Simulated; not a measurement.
# Cs2TbAuCl6, space group Fm-3m: a conversion between chain and input file

Computed with an electronic-structure code, Python API.

`run_convert.py`:
```python
import dft
import numpy as np

vectors = np.array([
    [0.0, 5.378533, 5.378533],
    [5.378533, 0.0, 5.378533],
    [5.378533, 5.378533, 0.0],
])
cs2tbaucl6 = (
    dft.Lattice.of(vectors)
    .atom("Cs", (0.75, 0.75, 0.75))
    .atom("Cs", (0.25, 0.25, 0.25))
    .atom("Tb", (0.0, 0.0, 0.0))
    .atom("Au", (0.5, 0.5, 0.5))
    .atom("Cl", (0.754729, 0.245271, 0.245271))
    .atom("Cl", (0.245271, 0.245271, 0.754729))
    .atom("Cl", (0.245271, 0.754729, 0.754729))
    .atom("Cl", (0.245271, 0.754729, 0.245271))
    .atom("Cl", (0.754729, 0.245271, 0.754729))
    .atom("Cl", (0.754729, 0.754729, 0.245271))
    .moments(Tb=4.2)
)

calculation = (
    cs2tbaucl6.calculation()
    .hubbard("Tb", "f", u=3.9, j=0.9)
    .functional(dft.Functional.LDA)
    .kpoints(4, 4, 4)
    .spin("collinear")
    .basis(450)
    .occupations("cold", width=0.05)
    .elastic("clamped_ion")
)
print(calculation.to_yaml(atoms="all"))
```

Output of `python run_convert.py`:
```text
crystal:
  lattice:
    - [0.0, 5.378533, 5.378533]
    - [5.378533, 0.0, 5.378533]
    - [5.378533, 5.378533, 0.0]
  atoms:
    - { symbol: Cs, position: [0.75, 0.75, 0.75] }
    - { symbol: Cs, position: [0.25, 0.25, 0.25] }
    - { symbol: Tb, position: [0.0, 0.0, 0.0] }
    - { symbol: Au, position: [0.5, 0.5, 0.5] }
    - { symbol: Cl, position: [0.754729, 0.245271, 0.245271] }
    - { symbol: Cl, position: [0.245271, 0.245271, 0.754729] }
    - { symbol: Cl, position: [0.245271, 0.754729, 0.754729] }
    - { symbol: Cl, position: [0.245271, 0.754729, 0.245271] }
    - { symbol: Cl, position: [0.754729, 0.245271, 0.754729] }
    - { symbol: Cl, position: [0.754729, 0.754729, 0.245271] }
basis:
  ecutwfc: 450.0
kpoints:
  mp_grid:
    grid: [4, 4, 4]
hamiltonian:
  xc: lda
  hubbard:
    - { species: Tb, l: f, u: 3.9, j: 0.9 }
magnetization:
  spin_polarized: true
  per_species:
    Tb: 4.2
scf:
  occupations:
    method: cold
    width: 0.05
elastic:
  mode: clamped_ion
```

The input is only written out: it wasn't run, and its settings aren't tested. The structure comes from a database and needn't be a stable phase.

The run behind this (10 atoms in its input) took 0.3 s of wall time on one thread of Intel Xeon 6975P-C (Granite Rapids). The host was shared, so the time is rough. The program was a development build.
